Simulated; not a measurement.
HgSe across functionals

```xyz
2
Lattice="0.0000 2.9046 2.9046 2.9046 0.0000 2.9046 2.9046 2.9046 0.0000" Properties=species:S:1:pos:R:3 pbc="T T T"
Hg    0.0000    0.0000    0.0000
Se    2.9046    2.9046    2.9046
```

Atoms are numbered in the order listed.

Structure from Materials Project entry mp-957 (possibly hypothetical), not relaxed further.

No spin–orbit coupling, which matters for the heavy atoms here.

One fixed cell is solved with several functionals by frozen-core PAW, scalar-relativistically. A positive pressure means that the functional wants a larger cell.

The PAW files were made with PBE; their cores are remade for each functional.

The runs use a Γ-centred 10×10×10 k mesh, Fermi–Dirac smearing of 0.03 eV, cutoff 420 eV, no spin polarisation; the PAW files were made with PBE, and the program remakes their frozen cores for this functional.

Cutoffs: PBEsol 420 eV, LDA 420 eV, r²SCAN 500 eV, PBE 420 eV.

(1) One of the runs gave P (GPa) = -6.48, lowest level at Γ above −25 eV, from the valence-band top or, without a gap, the Fermi level (eV) = -13.28. Which setting was it?
A. r²SCAN
B. LDA
C. PBEsol
D. PBE

Answers

(1) B. The full set:
```tsv
setting	P (GPa)	lowest level at Γ above −25 eV, from the valence-band top or, without a gap, the Fermi level (eV)
PBEsol	-4.45	-13.26
LDA	-6.48	-13.28
r²SCAN	-2.19	-13.75
PBE	-0.54	-13.25
```

Run times: 4 timed runs behind this (inputs of 2 atoms) took 5 to 22 s of wall time each, on one thread (processor not recorded). The program was a development build.
